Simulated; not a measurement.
# InAs (P6_3mc): further runs, part 2 of 2

The steps go on from the part before.

## 4. Relaxation of cell and atoms, RPBE+D4

The input, input.yaml:

```yaml
crystal:
  lattice:
    - [4.3113997005, 0.0, 0.0]
    - [-2.1556998503, 3.7337816665, 0.0]
    - [0.0, 0.0, 7.08878558]
  atoms:
    - { symbol: In, position: [0.3333333333, 0.6666666667, 0.00058814] }
    - { symbol: In, position: [0.6666666667, 0.3333333333, 0.50058814] }
    - { symbol: As, position: [0.3333333333, 0.6666666667, 0.37491186] }
    - { symbol: As, position: [0.6666666667, 0.3333333333, 0.87491186] }
hamiltonian:
  xc: rpbe
  pseudopotentials: { kind: paw }
  dispersion: d4
kpoints:
  mp_grid: { grid: [7, 7, 4] }
scf:
  occupations: { method: fermi_dirac, width: 0.05 }
output:
  forces: true
  stress: true
relax:
  f_tol: 0.01
  max_steps: 40
  cell: { stress_tol: 0.05 }
```

Launch:

```bash
$ dft run input.yaml --threads 2 --pin off --max-ram 5632MiB --backend cpu --events-out ev --progress --plain --runs-dir out
```

It took 21 s on 2 threads of Intel Xeon at 2.50GHz (Skylake/Cascade Lake), shared host; peak memory 0.43 GiB.

It converged, with:

```yaml
Free_energy: -20939.8203 eV
Relaxed_volume: 28.43 Å³/atom
Relaxed_cell: a = 4.307 Å, b = 4.307 Å, c = 7.079 Å, α = 90.00°, β = 90.00°, γ = 120.00°
Space_group_after_relaxing_to_0.05_Å: P6_3mc (No. 186)
Energy_gained_by_relaxing: 0.1 meV/atom
Ionic_steps: 4
Pressure_after_relaxing: 0.0 GPa
```

Step by step:
```csv
step,energy change (eV),largest force (eV/Å),volume (Å³)
1,0.0000,0.0121,114.11
2,-0.0003,0.0072,113.55
3,-0.0003,0.0001,113.72
4,-0.0002,0.0001,113.72
```

Final structure:
```cif
data_structure
_symmetry_space_group_name_H-M 'P 1'
_symmetry_Int_Tables_number 1
_cell_length_a 4.3070
_cell_length_b 4.3070
_cell_length_c 7.0790
_cell_angle_alpha 90.000
_cell_angle_beta 90.000
_cell_angle_gamma 120.000
_cell_volume 113.72
loop_
_atom_site_label
_atom_site_type_symbol
_atom_site_fract_x
_atom_site_fract_y
_atom_site_fract_z
_atom_site_occupancy
In1 In 0.33333 0.66667 0.00068 1
In2 In 0.66667 0.33333 0.50068 1
As1 As 0.33333 0.66667 0.37482 1
As2 As 0.66667 0.33333 0.87482 1
```

Caveat: the plane-wave basis is chosen anew once the cell has moved, so the energies of steps on either side of that aren't comparable; the PAW data sets come from PBE, with cores solved anew for the run's functional, which leaves a small shift of forces and pressure.

## 5. Relaxation of cell and atoms, BLYP+D3(BJ)

input.yaml: that of step 4 with these lines changed.

```diff
@@ -11,5 +11,5 @@
 hamiltonian:
-  xc: rpbe
+  xc: blyp
   pseudopotentials: { kind: paw }
-  dispersion: d4
+  dispersion: d3bj
 kpoints:
```

Potentials or basis: built-in PAW.

Launch:

```bash
$ dft run input.yaml --threads 2 --pin off --max-ram 5632MiB --backend cpu --events-out ev --progress --plain --runs-dir out
```

Output:

```text
Warning: RAYON_NUM_THREADS=2 ignored (pool sized by the plan → 2); use --threads N
Engine: dft, x86_64-unknown-linux-gnu
Pseudopotentials: kind: paw
Pseudopotential: In, paw, valence charge 13, recommended cutoff 420 eV (normal), In.paw
Pseudopotential: As, paw, valence charge 15, recommended cutoff 420 eV (normal), As.paw
Functional definition: BLYP
  parameter beta = 0.0042
  parameter a = 0.04918
  parameter b = 0.132
  parameter c = 0.2533
  parameter d = 0.349
  exchange = b88_x(beta = beta)
  correlation = lyp_c(a = a, b = b, c = c, d = d)
Crystal: 4 atoms, lattice volume = 114.114 Å³
Basis set: ecut = 420 eV, 2237 PW (Γ), exchange–correlation on 60×60×96 points (8 copies of the dense FFT grid, shifted against one another)
Bands: 34, of which v1, the nominal top of the filled ones, is band 28 counted from 1 (27 counted from 0)
Symmetry: 12 space group operations
Space group: P63mc (ITA 186), of the structure as read, at distance tolerance 4.9e-5 Å
k-points: 24 of 196 (time reversal used)
Non-local potential: In, projectors of the file, l = 0: 2, l = 1: 2, l = 2: 2, l = 3: 2
Non-local potential: As, projectors of the file, l = 0: 2, l = 1: 2, l = 2: 3, l = 3: 1
PAW form: soft (Blöchl's): semilocal exchange-correlation on the pseudo side does not see the compensation charge
PAW frozen core: In, regenerated for the run's functional, and the local potential with it (the file was generated under x = pbe(κ = 0.804, μ = 0.2195149727645171), c = pbe(β = 0.06672455060314922))
PAW frozen core: As, regenerated for the run's functional, and the local potential with it (the file was generated under x = pbe(κ = 0.804, μ = 0.2195149727645171), c = pbe(β = 0.06672455060314922))
PAW one-centre angular grid: In, 590 points (default); XC on 64 Gauss nodes
PAW one-centre angular grid: As, 590 points (default); XC on 64 Gauss nodes
Initial density: superposition of atomic densities (neutral atoms: chi_scale 0, normalization atom), corrected by the library's trained network
Initial wavefunctions: pseudopotential atomic-orbital guess
Functional: x = b88, c = lyp
SCF iter   1: F=—  HF=-20965.067941 eV  |F-HF|=—  |Δ(HF+E_count)|=         —  Δρ=4.45e-3  dr2=1.34e-2  ethr=1.77e-3  ⟨swp⟩=6.3  Hψ=3385  notcnv=0
preconditioner: auto → Resta (q_TF=auto, 2.423 Å⁻¹)  ε∞=3.2  [insulator: Δε(μ)=0.666 eV  Ē_g=13.932 eV  σ=0.050 eV  W_gap=0.61  n_scr=22 (ndim 8)  ℏωp=20.9 eV  f_vac=0.106  D(μ)=0.14/eV (n_scr^D=0)  ε∞_Penn≈3.2]
[... 39 lines left out ...]
SCF iter   3: F=—  HF=-20965.064094 eV  |F-HF|=—  |Δ(HF+E_count)|=   3.66e-7  Δρ=1.61e-6  dr2=1.76e-9  ethr=1.51e-11  ⟨swp⟩=2.0  Hψ=968  notcnv=0
SCF iter   4: F=—  HF=-20965.064094 eV  |F-HF|=—  |Δ(HF+E_count)|=   3.08e-8  Δρ=2.80e-7  dr2=1.02e-10  ethr=3.15e-12  ⟨swp⟩=2.0  Hψ=1009  notcnv=0
SCF iter   5: F=-20965.064094 eV  HF=-20965.064094 eV  |F-HF|=2.91e-11  |Δ(HF+E_count)|=   1.23e-9  Δρ=1.13e-7  dr2=1.39e-11  ethr=1.00e-12  ⟨swp⟩=4.2  Hψ=2907  notcnv=0
SCF 4 converged in 5 iterations: F = -20965.064094 eV  dr2 = 1.39e-11
relax step   4: F+E_penalty+E_count = -20965.06409394 eV  Δ(F+E_penalty+E_count) = -1.204e-4 eV  max|allowed force component| = 3.564e-5 eV/Å  Δτ_max = 0.0000 Å  P = -0.001 GPa  Ω = 114.829 Å³  stress off target by 2.27e-3 GPa  SCF on the basis re-selected at this cell (its energy is not comparable with the rows above)  (5 SCF iters)
basis re-selected at this cell: Δ(F+E_penalty+E_count) = -1.204e-4 eV, ΔP = +0.000 GPa vs the last step (what re-selecting the basis moved, of the pressure what is left beyond the Pulay correction that the steps carried, after the strain that the cell walked since its last selection, with what the two solves' SCF thresholds leave and, on support functions, any second-order correction that the steps lacked; it is no measure of the basis error at this ecutwfc). This SCF's stress stands 2.27e-3 GPa from its target on what of the cell is left free (relax.cell.stress_tol is 5.00e-2 GPa) and its largest allowed force component is 3.56e-5 eV/Å (relax.f_tol is 1.00e-2 eV/Å): within both
SCF converged after 5 iterations
Free energy (F): -20965.064094 eV
Harris-Foulkes:  -20965.064094 eV  (|F-HF|=2.91e-11)
Internal energy: -20965.062901 eV  (E = F + TS)
E sigma→0 (E₀):  -20965.063497 eV
Entropy (-TS):   -0.001193 eV (-0.298 meV/atom)
Fermi energy:    7.832926 eV
--- Per-component energies (eV) ---
  E_band       = -625.820903
  E_kinetic    = 695.745321
  E_local      = -6665.801730  (includes V_loc(G=0)·N_el)
  E_nonlocal   = -614.998714
  E_hartree    = 3223.282098
  E_xc         = -582.571346
  E_vxc        = -349.818225  (∫ρ·V_xc dr)
  E_paw        = -12041.339842  (= ΣΔE_a)
  E_vpaw       = -137.511876  (= ΣTr[D̂ρ^β])
  E_aug_tail   = 0.000073  (compensation charges beyond the density's cutoff)
  E_ewald      = -4976.514124
  E_disp       = -2.877612  (pairwise vdW)
  E_core_change = 0.012976  (= ΣΔE_core)
  E_smearing   = -0.001193  (= −TS)
  E_closure    = 0.000000  (closes the sum)
  Σ components = -20965.064094   (vs F -20965.064094, Δ=0.00e0)
--- Forces (eV/Å), atoms counted from 1 ---
  atom   1  In    -0.00000000     0.00000000     0.00003787
  atom   2  In     0.00000000    -0.00000000     0.00003787
  atom   3  As    -0.00000000     0.00000000    -0.00003341
  atom   4  As    -0.00000000    -0.00000000    -0.00003341
  max |Σ_I F_I| component: 8.93e-6 eV/Å
--- Stress (GPa, compression-positive) ---
       -0.002268      -0.000000      -0.000000
       -0.000000      -0.002268      -0.000000
       -0.000000      -0.000000       0.000636
  P = ⅓ Tr σ = -0.0013 GPa (-0.013 kbar)
--- Relaxed structure (3 steps of the walk, 3 accepted, 1 SCFs on fresh bases) ---
  F+E_penalty+E_count = -20965.06409394 eV   max|allowed force component| = 3.564e-5 eV/Å   (the final SCF, on the basis selected at the relaxed cell)
  cell:  # Å, volume = 114.8287 Å³
    - [4.315388799590273, 2.8894196041252433e-11, -3.423805509374565e-34]
    - [-2.1576943998201594, 3.7372363276375626, 1.711902754707136e-34]
    - [-5.629406877021755e-34, 0.0, 7.12000129216132]
  atoms:
    - { symbol: In, position: [0.33333333333333326, 0.6666666666666666, 0.001140049307331649] }
    - { symbol: In, position: [0.6666666666666667, 0.33333333333333326, 0.5011400493073317] }
    - { symbol: As, position: [0.33333333333333326, 0.6666666666666666, 0.3743599506926684] }
    - { symbol: As, position: [0.6666666666666667, 0.33333333333333326, 0.8743599506926685] }
```

Wall time 21 s (2 threads of Intel Xeon at 2.50GHz (Skylake/Cascade Lake), shared host); peak memory 0.43 GiB.

Results:

- Free energy: -20965.0641 eV
- Relaxed volume: 28.71 Å³/atom
- Relaxed cell: a = 4.315 Å, b = 4.315 Å, c = 7.120 Å, α = 90.00°, β = 90.00°, γ = 120.00°
- Space group after relaxing (to 0.05 Å): P6_3mc (No. 186)
- Energy gained by relaxing: 0.3 meV/atom
- Ionic steps: 4
- Pressure after relaxing: 0.0 GPa

The path:
```
step  energy change (eV)  largest force (eV/Å)  volume (Å³)
   1              0.0000                0.0282       114.11
   2             -0.0006                0.0212       115.16
   3             -0.0010                0.0001       114.83
   4             -0.0011                0.0000       114.83
```

Final structure:
```
In As
1.0
     4.31539    0.00000    0.00000
    -2.15769    3.73724    0.00000
     0.00000    0.00000    7.12000
In As
2 2
Direct
  0.33333 0.66667 0.00114
  0.66667 0.33333 0.50114
  0.33333 0.66667 0.37436
  0.66667 0.33333 0.87436
```

Caveat: the plane-wave basis is chosen anew once the cell has moved, so the energies of steps on either side of that aren't comparable; the PAW data sets come from PBE, with cores solved anew for the run's functional, which leaves a small shift of forces and pressure.

## 6. The runs side by side

```tsv
level	pressure (GPa)	relaxed volume (Å³/atom)
LDA	0.0	27.35
RPBE+D3(BJ)	0.0	25.69
RPBE+D4	0.0	28.43
BLYP+D3(BJ)	0.0	28.71
```

Alike in all rows: task relaxation of cell and atoms; potentials or basis built-in PAW; no spin polarisation; cell relaxed; k mesh 7 × 7 × 4; cutoff (eV) 420; smearing fermi-dirac 0.05 eV.

Caveats: the plane-wave basis is chosen anew once the cell has moved, so the energies of steps on either side of that aren't comparable; the PAW data sets come from PBE, with cores solved anew for the run's functional, which leaves a small shift of forces and pressure; odd divisions of the mesh miss points on the zone boundary, where band edges often lie, so the gap on the mesh can be too wide (some runs); spin-orbit coupling is left out, which moves the levels of the heavy elements (some runs).

Total energies depend on the potentials used, so only differences within one code and one set of settings carry meaning.
